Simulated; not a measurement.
**MgO2: an elastic constant from a strain scan**

All numbers below come from DFT r2SCAN, scalar-relativistic, plane waves, PAW. The runs took a 500 eV cutoff, a Γ-centred 12×12×12 mesh and Gaussian smearing (0.05 eV). No spin polarisation. Energies are free energies at this smearing, counted from the undisturbed cell; pressure is positive in compression.

The starting cell (relaxed at this level; it needn't be the usual structure):

```xyz
3
Lattice="1.5785 0.9113 3.4619 -1.5785 0.9113 3.4619 0.0000 -1.8227 3.4619" Properties=species:S:1:pos:R:3 pbc="T T T"
Mg    0.0000    0.0000    0.0000
O     0.0000    0.0000    4.4568
O     0.0000    0.0000    5.9291
```

The cell is strained by ε times the Voigt pattern (0, 0, 0, 1, 0, 0) (xx, yy, zz, yz, xz, xy; engineering shear) with fractional coordinates fixed. The cell holds 3 atoms in V0 = 29.88 Å³. The stress column is τ = (1/V0) dE/dε, got from the stress tensor σ (compression positive) at each point as −det(1 + εP) σ : P(1 + εP)⁻¹, with P the pattern as a tensor.

```csv
ε,ΔE (meV/atom),τ (GPa)
-0.1000,24.954,-8.214
-0.0750,13.884,-6.048
-0.0500,6.110,-3.967
-0.0250,1.516,-1.957
0.0000,0.000,0.000
0.0250,1.497,1.920
0.0500,5.959,3.821
0.0750,13.372,5.718
0.0875,18.184,6.671
0.1000,?,?
```

Which combination of elastic constants does this scan measure, and how large is it?

For small ε, τ = τ0 + Kε with K = pᵀCp, which for this pattern is C44 in the Cartesian frame shown. The parabola through τ at ε = -0.0250, 0 and 0.0250 has slope K = 78 GPa at zero. The energies per cell, E = NΔE, of the same two points give K = 2[E(ε₊)/ε₊ − E(ε₋)/ε₋]/[(ε₊ − ε₋)V0] = 78 GPa, in agreement. These are clamped-ion values.

Predict the withheld row at ε = 0.1000 from the harmonic law, and compare.

ΔE = V0(τ0 ε + Kε²/2)/N = 24.103 meV/atom and τ = 7.75 GPa. The calculation gives 23.740 meV/atom and 7.63 GPa, a miss of 1.5 % of the harmonic energy, so the harmonic law still holds here.

Forces appear on the atoms along this scan, and letting them relax would lower the energy and soften the response.

Cost: 10 runs of about 1.4 core-minutes in all, on AMD EPYC 9R45 (Zen 5) (shared hosts).